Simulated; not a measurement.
# WO3: tests of the settings

Aim, for WO3: make a base run at the listed cell, then see how the mixing step moves the results.

Program: an electronic-structure code. Level of theory: DFT PBE, scalar-relativistic, plane waves, PAW. These are calculated values, not measurements.

1 further run of the same task is left out (for a broken database entry).

## 1. The structure to begin with

The structure is tetragonal, space group P4/nmm (No. 129). The conventional cell has a = 5.303 Å, b = 5.303 Å, c = 3.935 Å, α = 90.00°, β = 90.00°, γ = 90.00°. W (site symmetry 4mm) is surrounded by 6 O at 1.73 to 2.21 Å. O (site symmetry 2/m) is surrounded by 2 W at 1.89 Å. O (site symmetry 4mm) is surrounded by 2 W at 1.73 to 2.21 Å.

Structure file:

```
W O
1.0
     5.30310    0.00000    0.00000
     0.00000    5.30310    0.00000
     0.00000    0.00000    3.93480
W O
2 6
Direct
  0.50000 0.00000 0.93360
  0.00000 0.50000 0.06640
  0.25000 0.75000 0.00000
  0.75000 0.75000 0.00000
  0.75000 0.25000 0.00000
  0.25000 0.25000 0.00000
  0.50000 0.00000 0.49400
  0.00000 0.50000 0.50600
```

Source of the structure: the Crystallography Open Database. It is taken as it stands there.

## 2. Quick check of gap, pressure and forces

The input, input.yaml:

```yaml
crystal:
  lattice:
    - [5.3031, 0.0, 0.0]
    - [0.0, 5.3031, 0.0]
    - [0.0, 0.0, 3.9348]
  atoms:
    - { symbol: W, position: [0.5, 0.0, 0.9336] }
    - { symbol: W, position: [0.0, 0.5, 0.0664] }
    - { symbol: O, position: [0.25, 0.75, 0.0] }
    - { symbol: O, position: [0.75, 0.75, 0.0] }
    - { symbol: O, position: [0.75, 0.25, 0.0] }
    - { symbol: O, position: [0.25, 0.25, 0.0] }
    - { symbol: O, position: [0.5, 0.0, 0.494] }
    - { symbol: O, position: [0.0, 0.5, 0.506] }
basis:
  ecutwfc: 420
kpoints:
  mp_grid: { grid: [4, 4, 4] }
hamiltonian:
  xc: pbe
scf:
  occupations: { method: gaussian, width: 0.1 }
output:
  forces: true
  stress: true
  eigenvalues: true
```

The run is started by

```console
> dft run input.yaml --threads 2 --pin off --max-ram 5120MiB --backend cpu --events-out ev --progress --plain --runs-dir out
```

What it wrote (excerpt; [...] marks lines left out):

```text
[...]
SCF converged after 8 iterations
Free energy (F): -24176.666305 eV
[...]
E sigma→0 (E₀):  -24176.666305 eV
Entropy (-TS):   -0.000000 eV (-0.000 meV/atom)
Fermi energy:    6.521693 eV
[...]
--- Forces (eV/Å), atoms counted from 1 ---
  atom   1  W      0.00000000     0.00000000     0.70299364
  atom   2  W      0.00000000     0.00000000    -0.70299364
  atom   3  O      0.00000000     0.00000000     0.00000000
  atom   4  O      0.00000000    -0.00000000     0.00000000
  atom   5  O      0.00000000     0.00000000     0.00000000
  atom   6  O      0.00000000    -0.00000000     0.00000000
  atom   7  O      0.00000000     0.00000000    -1.02978047
  atom   8  O      0.00000000     0.00000000     1.02978047
[...]
--- Stress (GPa, compression-positive) ---
        6.417290       0.000000       0.000000
        0.000000       6.417290       0.000000
        0.000000       0.000000      10.138562
  P = ⅓ Tr σ = 7.6577 GPa (76.577 kbar)
--- Band table (eV; the first three rows and the last of 18) ---
[...]
```

Run time: 5.3 s. Hardware: 2 threads of Intel Xeon at 2.50GHz (Skylake/Cascade Lake), shared host; peak memory 0.41 GiB.

Read-out: pressure 7.7 GPa, largest force 1.03 eV/Å, gap on this mesh 0.64 eV. The gap decides the next run's mesh: 6×6×8 points and a smearing of 0.02 eV.

## 3. Base run on a denser mesh

Changes to input.yaml since step 2:

```diff
@@ -17,3 +17,3 @@
 kpoints:
-  mp_grid: { grid: [4, 4, 4] }
+  mp_grid: { grid: [6, 6, 8] }
 hamiltonian:
@@ -21,3 +21,3 @@
 scf:
-  occupations: { method: gaussian, width: 0.1 }
+  occupations: { method: gaussian, width: 0.02 }
 output:
@@ -26 +26,6 @@
   eigenvalues: true
+  populations: true
+  write_density: true
+  write_potential: true
+  elf: true
+  volumetric_format: npy
```

The run is started by

```console
> dft run input.yaml --threads 2 --pin off --max-ram 5120MiB --backend cpu --events-out ev --progress --plain --runs-dir out
```

What it wrote (excerpt; [...] marks lines left out):

```text
Warning: RAYON_NUM_THREADS=2 ignored (pool sized by the plan → 2); use --threads N
[...]
Pseudopotentials: kind: paw
Pseudopotential: W, paw, valence charge 14, recommended cutoff 420 eV (normal), W.paw
Pseudopotential: O, paw, valence charge 6, recommended cutoff 420 eV (normal), O.paw
Functional definition: PBE
[...]
Crystal: 8 atoms, lattice volume = 110.658 Å³
Basis set: ecut = 420 eV, 2141 PW (Γ), exchange–correlation on 72×72×54 points (8 copies of the dense FFT grid, shifted against one another)
Bands: 40, of which v1, the nominal top of the filled ones, is band 32 counted from 1 (31 counted from 0)
Symmetry: 16 space group operations
Space group: P4/nmm (ITA 129), of the structure as read, at distance tolerance 4.8e-5 Å
k-points: 50 of 288
[...]
SCF iter   1: F=—  HF=-24176.688693 eV  |F-HF|=—  |Δ(HF+E_count)|=         —  Δρ=2.80e-3  dr2=5.06e-3  ethr=1.77e-3  ⟨swp⟩=6.1  Hψ=8027  notcnv=0
[...]
  atom   1  W      0.00000000     0.00000000     0.73757234
  atom   2  W      0.00000000     0.00000000    -0.73757234
  atom   3  O      0.00000000     0.00000000     0.00000000
  atom   4  O      0.00000000    -0.00000000     0.00000000
  atom   5  O      0.00000000     0.00000000     0.00000000
  atom   6  O      0.00000000    -0.00000000     0.00000000
  atom   7  O      0.00000000     0.00000000    -1.06012332
  atom   8  O      0.00000000     0.00000000     1.06012332
[...]
--- Stress (GPa, compression-positive) ---
        6.411631       0.000000       0.000000
        0.000000       6.411631       0.000000
        0.000000       0.000000      10.079533
  P = ⅓ Tr σ = 7.6343 GPa (76.343 kbar)
--- Band table (eV; the first three rows and the last of 50) ---
[...]
--- Löwdin populations: 8 sites ---
  site symbol       q [e]
     0      W     12.1130
     1      W     12.1130
     2      O      6.6067
     3      O      6.6067
     4      O      6.6067
     5      O      6.6067
     6      O      6.5177
     7      O      6.5177
  spilling = 0.004872 (of n_electrons = 64.000000)
```

It took 16 s on 2 threads of Intel Xeon at 2.50GHz (Skylake/Cascade Lake), shared host; peak memory 0.49 GiB.

Site by site:

```
atom  Löwdin electrons
  W1             12.11
  W2             12.11
  O3              6.61
  O4              6.61
  O5              6.61
  O6              6.61
  O7              6.52
  O8              6.52
```

The Löwdin counts miss 0.31 of the 64 electrons, which the atomic orbitals do not span, so they are no charges.

Density in a lattice plane of the grid's cell (edges 5.30 and 3.93 Å, at 0.000 of the third edge), which holds W and O.

Values in e/Å³, 8 rows by 12 columns:
```
0.01 0.03 0.08 0.18 0.83 4.53 4.80 4.53 0.83 0.18 0.08 0.03
0.01 0.01 0.04 0.09 0.30 1.40 2.45 1.40 0.30 0.09 0.04 0.01
0.00 0.01 0.02 0.07 0.33 1.68 3.33 1.68 0.33 0.07 0.02 0.01
0.00 0.00 0.01 0.07 0.46 3.79 7.53 3.79 0.46 0.07 0.01 0.00
0.00 0.01 0.01 0.05 0.26 1.63 3.54 1.63 0.26 0.05 0.01 0.01
0.01 0.01 0.03 0.06 0.13 0.35 0.54 0.35 0.13 0.06 0.03 0.01
0.01 0.03 0.07 0.14 0.27 1.19 2.21 1.19 0.27 0.14 0.07 0.03
0.02 0.04 0.10 0.24 0.84 4.46 5.17 4.46 0.84 0.24 0.10 0.04
```
Columns run along the first of these edges and rows up along the second, over one cell in 12 and 8 even steps from the bottom left corner. Atoms in the plane (fractional): W at (0.50, 0.93), O at (0.50, 0.49).

ELF in the same plane.

Values, 8 rows by 12 columns:
```
0.00 0.02 0.06 0.09 0.29 0.70 0.26 0.70 0.29 0.09 0.06 0.02
0.00 0.01 0.04 0.07 0.12 0.33 0.42 0.33 0.12 0.07 0.04 0.01
0.00 0.00 0.02 0.14 0.55 0.74 0.71 0.74 0.55 0.14 0.02 0.00
0.00 0.00 0.02 0.24 0.72 0.75 0.28 0.75 0.72 0.24 0.02 0.00
0.00 0.00 0.01 0.07 0.52 0.83 0.81 0.83 0.52 0.07 0.01 0.00
0.00 0.01 0.02 0.03 0.08 0.25 0.35 0.25 0.08 0.03 0.02 0.01
0.00 0.01 0.04 0.08 0.10 0.41 0.62 0.41 0.10 0.08 0.04 0.01
0.00 0.02 0.05 0.11 0.26 0.69 0.32 0.69 0.26 0.11 0.05 0.02
```
Columns run along the first of these edges and rows up along the second, over one cell in 12 and 8 even steps from the bottom left corner. Atoms in the plane (fractional): W at (0.50, 0.93), O at (0.50, 0.49).

Both are smooth fields of the valence electrons: close to the nuclei they are not physical.

Outside the cores ELF peaks at 0.86 in the shell around O, 0.6 Å from O; 0.82 beside O, off the lines to its neighbours, 0.6 Å from O.

This run gives -3022.0861 eV/atom at zero smearing, pressure 7.63 GPa, largest force 1.060 eV/Å and a gap of 0.65 eV on the mesh.

## 4. Mixing step set to 0.02

Changes to input.yaml since step 3:

```diff
@@ -22,2 +22,6 @@
   occupations: { method: gaussian, width: 0.02 }
+  mixing: { beta: 0.02 }
+  max_iter: 120
+  lower_state_search: "off"
+  initial_density: { chi_scale: 0, normalization: atom }
 output:
@@ -26,6 +30 @@
   eigenvalues: true
-  populations: true
-  write_density: true
-  write_potential: true
-  elf: true
-  volumetric_format: npy
```

The run is started by

```console
> dft run input.yaml --threads 2 --pin off --max-ram 5120MiB --backend cpu --events-out ev --progress --plain --runs-dir out
```

What it wrote (excerpt; [...] marks lines left out):

```text
Warning: RAYON_NUM_THREADS=2 ignored (pool sized by the plan → 2); use --threads N
[...]
Pseudopotentials: kind: paw
Pseudopotential: W, paw, valence charge 14, recommended cutoff 420 eV (normal), W.paw
Pseudopotential: O, paw, valence charge 6, recommended cutoff 420 eV (normal), O.paw
Functional definition: PBE
[...]
Crystal: 8 atoms, lattice volume = 110.658 Å³
Basis set: ecut = 420 eV, 2141 PW (Γ), exchange–correlation on 72×72×54 points (8 copies of the dense FFT grid, shifted against one another)
Bands: 40, of which v1, the nominal top of the filled ones, is band 32 counted from 1 (31 counted from 0)
Symmetry: 16 space group operations
Space group: P4/nmm (ITA 129), of the structure as read, at distance tolerance 4.8e-5 Å
k-points: 50 of 288
[...]
SCF iter   1: F=—  HF=-24188.971980 eV  |F-HF|=—  |Δ(HF+E_count)|=         —  Δρ=2.05e-1  dr2=4.74e1  ethr=3.10e-3  ⟨swp⟩=5.8  Hψ=7758  notcnv=0
[...]
SCF iter  12: F=-24176.688514 eV  HF=-24176.688514 eV  |F-HF|=1.96e-9  |Δ(HF+E_count)|=   2.68e-8  Δρ=4.87e-6  dr2=9.22e-9  ethr=1.24e-10  ⟨swp⟩=2.6  Hψ=6516  notcnv=0
[...]
SCF converged after 12 iterations
Free energy (F): -24176.688514 eV
[...]
E sigma→0 (E₀):  -24176.688514 eV
Fermi energy:    6.521133 eV
[...]
--- Forces (eV/Å), atoms counted from 1 ---
  atom   1  W      0.00000000     0.00000000     0.73759106
  atom   2  W      0.00000000     0.00000000    -0.73759106
  atom   3  O     -0.00000000     0.00000000     0.00000000
  atom   4  O      0.00000000    -0.00000000     0.00000000
  atom   5  O     -0.00000000     0.00000000     0.00000000
  atom   6  O     -0.00000000    -0.00000000     0.00000000
  atom   7  O      0.00000000     0.00000000    -1.06012884
  atom   8  O      0.00000000     0.00000000     1.06012884
[...]
--- Stress (GPa, compression-positive) ---
        6.411859       0.000000       0.000000
        0.000000       6.411859       0.000000
        0.000000       0.000000      10.079775
  P = ⅓ Tr σ = 7.6345 GPa (76.345 kbar)
--- Band table (eV; the first three rows and the last of 50) ---
[...]
```

Wall time 17 s (2 threads of Intel Xeon at 2.50GHz (Skylake/Cascade Lake), shared host); peak memory 0.47 GiB.

Read-out: -3022.0861 eV/atom at zero smearing, pressure 7.63 GPa, largest force 1.060 eV/Å and a gap of 0.65 eV on the mesh.

[end of part 1 of 2]
